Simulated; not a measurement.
# Sr: the effect of functional

Sr:

```
Sr
1.0
     0.00000    3.04235    3.04235
     3.04235    0.00000    3.04235
     3.04235    3.04235    0.00000
Sr
1
Cartesian
  0.0000 0.0000 0.0000
```

Alike in all runs:

* Program: an electronic-structure code
* Task: band structure
* Potentials or basis: all-electron LAPW, scalar-relativistic
* Basis error allowed: 0.001 eV/atom
* k mesh: 8 × 8 × 8
* Occupations: fermi-dirac, width 0.05 eV
* Spin: no spin polarisation

**Question.** One run gave: pressure -1.6 GPa. Which functional did it use?
A. PBE
B. r2SCAN
C. LDA

**Answer.** C.

```tsv
functional	cutoff	pressure (GPa)
PBE	69 eV	-0.3
LDA	70 eV	-1.6
r2SCAN	69 eV	0.1
```

Not every run made on this cell is shown here.

Run times: 3 timed runs behind this took 1.8 to 4.6 s of wall time each, on one thread of AMD EPYC 7R43 (Zen 3) or Intel Xeon Platinum 8488C (Sapphire Rapids). The hosts were shared, so the times are rough. The program was a development build.
